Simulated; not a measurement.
Input deck for the program, then the block of the output on the nuclei.

The cell is a computed structure from the Materials Project (it need not be an observed phase), taken as it stands.

```yaml
crystal:
  lattice:
    - [5.0370955757, 0.0, 0.0]
    - [0.0, 8.43896022, 0.0]
    - [-4.3018892203, 0.0, 7.4960477898]
  atoms:
    - { symbol: Zn, position: [0.95528498, 0.86211114, 0.37986199] }
    - { symbol: Zn, position: [0.04471502, 0.36211114, 0.12013801] }
    - { symbol: Zn, position: [0.04471502, 0.13788886, 0.62013801] }
    - { symbol: Zn, position: [0.95528498, 0.63788886, 0.87986199] }
    - { symbol: Zn, position: [0.0, 0.5, 0.5] }
    - { symbol: Zn, position: [0.0, 0.0, 0.0] }
    - { symbol: P, position: [0.66386574, 0.19111187, 0.19636573] }
    - { symbol: P, position: [0.33613426, 0.69111187, 0.30363427] }
    - { symbol: P, position: [0.33613426, 0.80888813, 0.80363427] }
    - { symbol: P, position: [0.66386574, 0.30888813, 0.69636573] }
    - { symbol: O, position: [0.81697725, 0.35672484, 0.25224082] }
    - { symbol: O, position: [0.18302275, 0.85672484, 0.24775918] }
    - { symbol: O, position: [0.18302275, 0.64327516, 0.74775918] }
    - { symbol: O, position: [0.81697725, 0.14327516, 0.75224082] }
    - { symbol: O, position: [0.80677645, 0.08006436, 0.35971585] }
    - { symbol: O, position: [0.19322355, 0.58006436, 0.14028415] }
    - { symbol: O, position: [0.19322355, 0.91993564, 0.64028415] }
    - { symbol: O, position: [0.80677645, 0.41993564, 0.85971585] }
    - { symbol: O, position: [0.31813409, 0.19798397, 0.12705423] }
    - { symbol: O, position: [0.68186591, 0.69798397, 0.37294577] }
    - { symbol: O, position: [0.72557696, 0.36928321, 0.5512154] }
    - { symbol: O, position: [0.27442304, 0.86928321, 0.9487846] }
    - { symbol: O, position: [0.27442304, 0.63071679, 0.4487846] }
    - { symbol: O, position: [0.72557696, 0.13071679, 0.0512154] }
    - { symbol: O, position: [0.31813409, 0.30201603, 0.62705423] }
    - { symbol: O, position: [0.68186591, 0.80201603, 0.87294577] }
kpoints:
  mp_grid: { grid: [5, 3, 3] }
scf:
  occupations: { method: fermi_dirac, width: 0.02 }
hamiltonian:
  xc: r2scan
  pseudopotentials: { kind: paw }
output:
  forces: true
  stress: true
  populations: true
  efg:
    quadrupole_moments_barn: { Zn: 0.122, O: -0.02558 }
    contact_densities: true
  write_density: true
  write_potential: true
  elf: true
  volumetric_format: npy
```

```sh
dft run input.yaml --threads 1 --pin off --max-ram 2560MiB --backend cpu --events-out ev --progress --plain --runs-dir out
```

Of the output, the block on the nuclei alone is shown; the set-up, the SCF iterations, energies, forces and stress are cut. One atom of each set with nearly equal values is shown.

```
--- PAW observables at the nuclei: V_zz in 10²¹ V/m², potentials from the cell's mean, atoms counted from 1 ---
  atom   1  Zn V_zz =    +5.175610   η = 0.5126   by run symmetry: allowed   C_q = +15.2678 MHz
            electrostatic potential = -3942.659936 V   contact ρ = 166427.964567 e/Å³
  atom   5  Zn V_zz =    -6.327902   η = 0.2772   by run symmetry: allowed   C_q = -18.6670 MHz
            electrostatic potential = -3942.817042 V   contact ρ = 166421.335489 e/Å³
  atom   7  P  V_zz =    -0.920618   η = 0.5547   by run symmetry: allowed
            electrostatic potential = -1489.052187 V   contact ρ = 15982.169121 e/Å³
  atom  11  O  V_zz =    +8.523092   η = 0.7759   by run symmetry: allowed   C_q = -5.2717 MHz
            electrostatic potential = -621.101936 V   contact ρ = 2151.305750 e/Å³
  atom  15  O  V_zz =    +8.944381   η = 0.8692   by run symmetry: allowed   C_q = -5.5323 MHz
            electrostatic potential = -620.929566 V   contact ρ = 2150.212662 e/Å³
  atom  19  O  V_zz =    +9.312286   η = 0.8183   by run symmetry: allowed   C_q = -5.7599 MHz
            electrostatic potential = -620.997676 V   contact ρ = 2150.435581 e/Å³
  atom  21  O  V_zz =    +9.683012   η = 0.0999   by run symmetry: allowed   C_q = -5.9892 MHz
            electrostatic potential = -621.490808 V   contact ρ = 2150.916573 e/Å³
```

Hardware: 1 thread of Intel Xeon Platinum 8488C (Sapphire Rapids) (x86_64; 48 cores open to the job, memory cap 2.5 GiB, no GPU), a shared host with a load of 0.4 a core. Wall time 99 s, CPU time 93 s, peak memory 1.6 GiB.

With these PAW files V_zz is typically within 2 to 3 % of all-electron values, but misses above 10 % occur on Zn.
